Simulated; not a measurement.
# ScH2 (Fm-3m), trigonal deformation path

Computed with DFT LDA, scalar-relativistic, plane waves, PAW. The runs took a 420 eV cutoff, a Γ-centred 20×20×20 mesh and Gaussian smearing (0.15 eV). No spin polarisation. Energies are free energies at this smearing, counted from the undisturbed cell; pressure is positive in compression.

The starting cell (as given, not relaxed at this level; it stands at -6.1 GPa, and it needn't be the usual structure):

```
Sc H
1.0
     0.00000    2.39158    2.39158
     2.39158    0.00000    2.39158
     2.39158    2.39158    0.00000
Sc H
1 2
Direct
  0.00000 0.00000 0.00000
  0.25000 0.25000 0.25000
  0.75000 0.75000 0.75000
```

At fixed volume and fractional coordinates, lengths along (0.577, 0.577, 0.577) are scaled against those across it; ρ is that ratio over its starting value. The cell is metallic on the mesh throughout.

```tsv
ρ	ΔE (meV/atom)
0.500	2660.6
0.710	596.3
1.000	0.0
1.410	281.9
2.000	760.8
```

(1) Predict the pressure (GPa) at each point.

Answers

(1)
```tsv
ρ	pressure (GPa)
0.500	51.1
0.710	12.6
1.000	-6.1
1.410	7.8
2.000	30.3
```

Time and hardware: 5 of the runs behind this (LDA single point; inputs of 3 atoms) took 3.2 to 14 s of wall time each (median 11 s), on one thread (processor not recorded). The program was a development build.
